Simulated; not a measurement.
CdH₂O₂: from a migration barrier to a jump rate

The calculation used DFT PBE+D3(BJ), scalar-relativistic, plane waves, PAW. Cutoff 420 eV, Γ-centred 6×6×6 k-points, Gaussian smearing of 0.05 eV. No spin polarisation.

In a supercell of 15 sites an atom of Cd jumps into a neighbouring Cd vacancy, a = 3.55 Å from site to site in the perfect crystal, with a cell charge of -2 (uniform background, no finite-size correction). The half-way point, relaxed in its symmetry, lies 1.475 eV above the relaxed vacancy. Take it as the barrier; the order of the saddle wasn't checked, and the cell is small.

Task: With an assumed attempt frequency of 10¹³ s⁻¹, how often does the jump happen, and how fast does the vacancy diffuse?

Result: Transition-state theory gives Γ = ν exp(−E/k_BT), and one such jump direction contributes Γa²/6 to the vacancy's diffusion coefficient averaged over directions:

| T (K) | E/k_BT | Γ (1/s) | Γa²/6 (cm²/s) |
| --- | --- | --- | --- |
| 300 | 57.0 | 1.7 × 10^-12 | 3.5 × 10^-28 |
| 600 | 28.5 | 4.1 × 10^0 | 8.6 × 10^-16 |
| 1000 | 17.1 | 3.7 × 10^5 | 7.7 × 10^-11 |
| 1500 | 11.4 | 1.1 × 10^8 | 2.3 × 10^-8 |

The rate reaches one jump a second at T = E/(k_B ln 10¹³) = 572 K. The number of equivalent jumps multiplies D if they link up through the crystal; a hop between two sites alone gives no long-range diffusion, which then waits on a higher barrier. In either case the atoms' own diffusion carries the vacancy concentration and a correlation factor besides. Rows above the melting point are formal, and so are rows where E/k_BT falls under about 3, since the theory needs rare jumps.

Task: How much does an error of 0.1 eV in the barrier matter?

Result: It multiplies the rate by exp(0.1 eV/k_BT): 48 at 300 K and 3.2 at 1000 K, more than the usual doubt about ν at low temperature.

Wall-clock times, where recorded: PBE+D3(BJ) cell relaxation (5 atoms), 11 s; PBE+D3(BJ) relaxation (2 runs, 14 atoms), 68 s to 6.8 min each. They ran on 4 threads (processor not recorded). Launch command: `dft run input.yaml --threads 4 --pin off --max-ram 9216MiB --backend cpu --events-out ev --progress --plain --runs-dir out`. Each time covers all that its run computed. The program was a development build.
